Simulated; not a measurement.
**HfCo: properties at the relaxed cell**

An exercise on one series of results from a longer session: the logs are not shown, and one member is left open.

Method: DFT PBE, scalar-relativistic, plane waves, PAW.

### The starting structure

The structure is cubic, space group Pm-3m (No. 221). The conventional cell has a = 3.168 Å, b = 3.168 Å, c = 3.168 Å, α = 90.00°, β = 90.00°, γ = 90.00°. Hf (site symmetry m-3m) is surrounded by 8 Co at 2.74 Å. Around Co (site symmetry m-3m) lie 8 Hf at 2.74 Å.

Coordinates:

```
CELL_PARAMETERS angstrom
3.16849 0.00000 0.00000
0.00000 3.16849 0.00000
0.00000 0.00000 3.16849
ATOMIC_POSITIONS crystal
Hf 0.50000 0.50000 0.50000
Co 0.00000 0.00000 0.00000
```

This cell was relaxed beforehand with the same method: volume 15.90 Å³/atom, gap on the mesh none (metal), site moments up to 1.1 μB.

Set-up of the first run:

input.yaml

```yaml
crystal:
  lattice:
    - [3.1684887754, 0.0, 0.0]
    - [0.0, 3.1684887754, 0.0]
    - [0.0, 0.0, 3.1684887754]
  atoms:
    - { symbol: Hf, position: [0.5, 0.5, 0.5] }
    - { symbol: Co, position: [0.0, 0.0, 0.0], spin: 1.16 }
basis:
  ecutwfc: 420
kpoints:
  mp_grid: { grid: [14, 14, 14] }
hamiltonian:
  xc: pbesol
scf:
  occupations: { method: gaussian, width: 0.1 }
output:
  forces: true
  stress: true
  eigenvalues: true
  populations: true
magnetization:
  spin_polarized: true
relax:
  adjacent_minimum: "off"
  f_tol: 0.005
  max_steps: 50
  cell: { stress_tol: 0.05 }
```

Run with:

```bash
dft run input.yaml --threads 1 --pin off --max-ram 2560MiB --backend cpu --events-out ev --progress --plain --runs-dir out
```

Among the steps run: Relaxing with PBEsol; The cell under LDA; Relaxing with PBE+D3(BJ).

One of the session's tables, all rows but one given; the rest of the session is left out.

It belongs to the step «One structure, several functionals». 

| functional | a (Å) | b (Å) | c (Å) | volume (Å³/atom) |
| --- | --- | --- | --- | --- |
| PBE | 3.168 | 3.168 | 3.168 | 15.90 |
| PBEsol | 3.111 | 3.111 | 3.111 | 15.06 |
| LDA | 3.077 | 3.077 | 3.077 | 14.56 |
| PBE+D3(BJ) | ? | ? | ? | ? |

**Question.** Estimate the row for PBE+D3(BJ).

The run gave: a (Å): 3.136; b (Å): 3.136; c (Å): 3.136; volume (Å³/atom): 15.43. In the column «a (Å)» it lies between PBEsol (3.111) and PBE (3.168).

To keep in mind: Warnings in the runs' records: seeded moment not kept.

Wall time of the runs with 2 atoms in the input, where recorded: PBE cell relaxation, 60 s; PBE+D3(BJ) cell relaxation, 77 s; PBEsol cell relaxation, 1.8 min; LDA cell relaxation, 2.1 min. They ran on one thread of Arm Neoverse V2. Each time covers all that its run computed. The hosts were shared, so the times are rough. The program was a development build.
